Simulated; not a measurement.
# Ca2NiN2: the cost of one run

Method: DFT LDA+U (U_eff = 1 eV on Ni d), plane waves, PAW.

**1. The system as given**

Symmetry: I4/mmm, No. 139, tetragonal system. Conventional cell: a = 3.572 Å, b = 3.572 Å, c = 12.195 Å, α = 90.00°, β = 90.00°, γ = 90.00°. Ca (site symmetry 4mm) has 5 N at 2.48 to 2.53 Å as nearest neighbours. Ni (site symmetry 4/mmm) has 2 N at 1.75 Å as nearest neighbours. Around N (site symmetry 4mm) lie 1 Ni at 1.75 Å and 5 Ca at 2.48 to 2.53 Å.

Coordinates:

```
Ca Ni N
1.0
    -1.78603    1.78603    6.09726
     1.78603   -1.78603    6.09726
     1.78603    1.78603   -6.09726
Ca Ni N
2 1 2
Direct
  0.34681 0.34681 0.00000
  0.65319 0.65319 0.00000
  0.00000 0.00000 0.00000
  0.14331 0.14331 0.00000
  0.85669 0.85669 0.00000
```

Magnetic order typed: ferromagnetic.

An earlier series on this cell reached its lowest free state from «natural orbitals of the symmetric run, filled by rank», perhaps among other starts.

**2. Random orbitals: single harmonics, second filling**

Input file input.yaml:

```yaml
crystal:
  lattice:
    - [-1.78603019, 1.78603019, 6.09726063]
    - [1.78603019, -1.78603019, 6.09726063]
    - [1.78603019, 1.78603019, -6.09726063]
  atoms:
    - { symbol: Ca, position: [0.34681, 0.34681, 0.0] }
    - { symbol: Ca, position: [0.65319, 0.65319, 0.0] }
    - { symbol: Ni, position: [0.0, 0.0, 0.0], spin: 0.3 }
    - { symbol: "N", position: [0.14331, 0.14331, 0.0] }
    - { symbol: "N", position: [0.85669, 0.85669, 0.0] }
basis:
  ecutwfc: 420
  ecutrho_ratio: 4
kpoints:
  mp_grid: { grid: [7, 7, 7] }
hamiltonian:
  xc: lda
  hubbard:
    sites:
      - { site: 2, l: d, u_eff: 1.0, starting_ns: [{ spin: up, occupation_matrix: s2up }, { spin: down, occupation_matrix: s2down }] }
    occupation_matrices:
      s2up:
        matrix:
          - [0.97, 0.0, 0.0, 0.0, 0.0]
          - [0.0, 0.97, 0.0, 0.0, 0.0]
          - [0.0, 0.0, 0.97, 0.0, 0.0]
          - [0.0, 0.0, 0.0, 0.02, 0.0]
          - [0.0, 0.0, 0.0, 0.0, 0.97]
      s2down:
        matrix:
          - [0.97, 0.0, 0.0, 0.0, 0.0]
          - [0.0, 0.97, 0.0, 0.0, 0.0]
          - [0.0, 0.0, 0.97, 0.0, 0.0]
          - [0.0, 0.0, 0.0, 0.97, 0.0]
          - [0.0, 0.0, 0.0, 0.0, 0.02]
    ns_hold: { iters: 12 }
scf:
  occupations: { method: gaussian, width: 0.05 }
  lower_state_search: "off"
  max_iter: 150
output:
  forces: true
  stress: true
  eigenvalues: true
  populations: true
  hubbard: { sites: [{ site: 2, l: d }] }
magnetization:
  spin_polarized: true
```

The typed matrices put 0.97 on the chosen orbitals and 0.02 on the others, and are held for 12 cycles.

Run with:

```bash
dft run input.yaml --threads 4 --pin off --max-ram 6144MiB --backend cpu --events-out ev --progress --plain --runs-dir out
```

**Question.** How long does this run take on 4 threads of Arm Neoverse V2, shared host, and how much memory does it need?

About 8.8 s, with a peak of 0.52 GiB.
